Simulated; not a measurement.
(100) slab cut from the bulk of NbAs2, C2/m (No. 12); the slab's formula is NbAs2:

```yaml
crystal:
  lattice:
    - [3.41051, 0.00000, 0.00000]
    - [0.00000, 7.86778, 0.00000]
    - [0.00000, 0.00000, 25.79797]
  atoms:
    - { symbol: Nb, position: [0.50000, 0.60215, 0.29072] }
    - { symbol: As, position: [0.50000, 0.26039, 0.29563] }
    - { symbol: As, position: [0.00000, 0.86828, 0.31049] }
    - { symbol: As, position: [0.00000, 0.54300, 0.37090] }
    - { symbol: As, position: [0.50000, 0.15089, 0.38575] }
    - { symbol: Nb, position: [0.50000, 0.80913, 0.39067] }
    - { symbol: Nb, position: [0.00000, 0.30779, 0.45003] }
    - { symbol: As, position: [0.00000, 0.96603, 0.45494] }
    - { symbol: As, position: [0.50000, 0.57392, 0.46979] }
    - { symbol: As, position: [0.50000, 0.24864, 0.53021] }
    - { symbol: As, position: [0.00000, 0.85653, 0.54506] }
    - { symbol: Nb, position: [0.00000, 0.51477, 0.54997] }
    - { symbol: Nb, position: [0.50000, 0.01343, 0.60933] }
    - { symbol: As, position: [0.50000, 0.67167, 0.61425] }
    - { symbol: As, position: [0.00000, 0.27956, 0.62910] }
    - { symbol: As, position: [0.00000, 0.95428, 0.68951] }
    - { symbol: As, position: [0.50000, 0.56217, 0.70437] }
    - { symbol: Nb, position: [0.50000, 0.22041, 0.70928] }
```

Level of theory: DFT PBE, scalar-relativistic, plane waves, PAW. Settings: cutoff 420 eV, Γ-centred mesh 10×5×1 on the computed 18-atom cell, Gaussian smearing of 0.10 eV; no spin polarisation. A dipole correction removes the field between periodic images along c.

Q: What forces act on the atoms?

A:
```json
{"atom": "Nb1", "Fx (eV/Å)": "0.000", "Fy (eV/Å)": "-0.506", "Fz (eV/Å)": "1.464"}
{"atom": "As2", "Fx (eV/Å)": "0.000", "Fy (eV/Å)": "1.219", "Fz (eV/Å)": "-0.325"}
{"atom": "As3", "Fx (eV/Å)": "0.000", "Fy (eV/Å)": "-0.687", "Fz (eV/Å)": "-0.234"}
{"atom": "As4", "Fx (eV/Å)": "0.000", "Fy (eV/Å)": "-0.028", "Fz (eV/Å)": "-0.541"}
{"atom": "As5", "Fx (eV/Å)": "0.000", "Fy (eV/Å)": "0.217", "Fz (eV/Å)": "-0.058"}
{"atom": "Nb6", "Fx (eV/Å)": "0.000", "Fy (eV/Å)": "-0.442", "Fz (eV/Å)": "-0.580"}
{"atom": "Nb7", "Fx (eV/Å)": "0.000", "Fy (eV/Å)": "-0.075", "Fz (eV/Å)": "0.342"}
{"atom": "As8", "Fx (eV/Å)": "0.000", "Fy (eV/Å)": "0.165", "Fz (eV/Å)": "0.098"}
{"atom": "As9", "Fx (eV/Å)": "0.000", "Fy (eV/Å)": "0.031", "Fz (eV/Å)": "0.088"}
{"atom": "As10", "Fx (eV/Å)": "0.000", "Fy (eV/Å)": "-0.031", "Fz (eV/Å)": "-0.088"}
{"atom": "As11", "Fx (eV/Å)": "0.000", "Fy (eV/Å)": "-0.165", "Fz (eV/Å)": "-0.098"}
{"atom": "Nb12", "Fx (eV/Å)": "0.000", "Fy (eV/Å)": "0.075", "Fz (eV/Å)": "-0.342"}
{"atom": "Nb13", "Fx (eV/Å)": "0.000", "Fy (eV/Å)": "0.442", "Fz (eV/Å)": "0.580"}
{"atom": "As14", "Fx (eV/Å)": "0.000", "Fy (eV/Å)": "-0.217", "Fz (eV/Å)": "0.058"}
{"atom": "As15", "Fx (eV/Å)": "0.000", "Fy (eV/Å)": "0.028", "Fz (eV/Å)": "0.541"}
{"atom": "As16", "Fx (eV/Å)": "0.000", "Fy (eV/Å)": "0.687", "Fz (eV/Å)": "0.234"}
{"atom": "As17", "Fx (eV/Å)": "0.000", "Fy (eV/Å)": "-1.219", "Fz (eV/Å)": "0.325"}
{"atom": "Nb18", "Fx (eV/Å)": "0.000", "Fy (eV/Å)": "0.506", "Fz (eV/Å)": "-1.464"}
```

Cost: 1 run of about 7.2 core-minutes, on Arm Neoverse V2 (shared hosts).